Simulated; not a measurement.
Runs of the program on TaP. The structure is hexagonal, space group P-6m2 (No. 187). The conventional cell has a = 3.320 Å, b = 3.320 Å, c = 3.312 Å, α = 90.00°, β = 90.00°, γ = 120.00°. Ta (site symmetry -6m2) is surrounded by 6 P at 2.53 Å. P (site symmetry -6m2) is surrounded by 6 Ta at 2.53 Å. Measurements of this composition are mostly on another form, of space group No. 109.

| task | level | cutoff (eV) | pressure (GPa) | V0 of scaled cells (Å³/atom) | B0 (GPa) |
| --- | --- | --- | --- | --- | --- |
| equation of state | PBEsol | - | - | 15.50 | 219 |
| equation of state | LDA | - | - | 15.23 | (a) |
| band structure | LDA | 256 | (b) | - | - |
| band structure | PBEsol | 256 | -4.2 | - | - |

Alike in all rows: potentials or basis all-electron LAPW, scalar-relativistic; no spin polarisation; cell as given; k mesh 9 × 9 × 8; smearing fermi-dirac 0.05 eV; basis error allowed 0.001 eV/atom.

**Question.** Fill in the values left out.

**Answer.** (a) 227; (b) -7.9.

Caveats: the cell was scaled at fixed shape and fractional positions, which overstates the stiffness of a crystal with free parameters, most of all of layers and chains (some runs).

Runs at the PBE level aren't shown here.

Wall times with 2 atoms in the input: LDA band structure, 27 s; PBEsol band structure, 33 s; LDA equation of state, 2.9 min; PBEsol equation of state, 3.1 min. They ran on one thread of Intel Xeon at 2.7 GHz. This isn't a like-for-like benchmark. The hosts were shared, and the program was a development build.
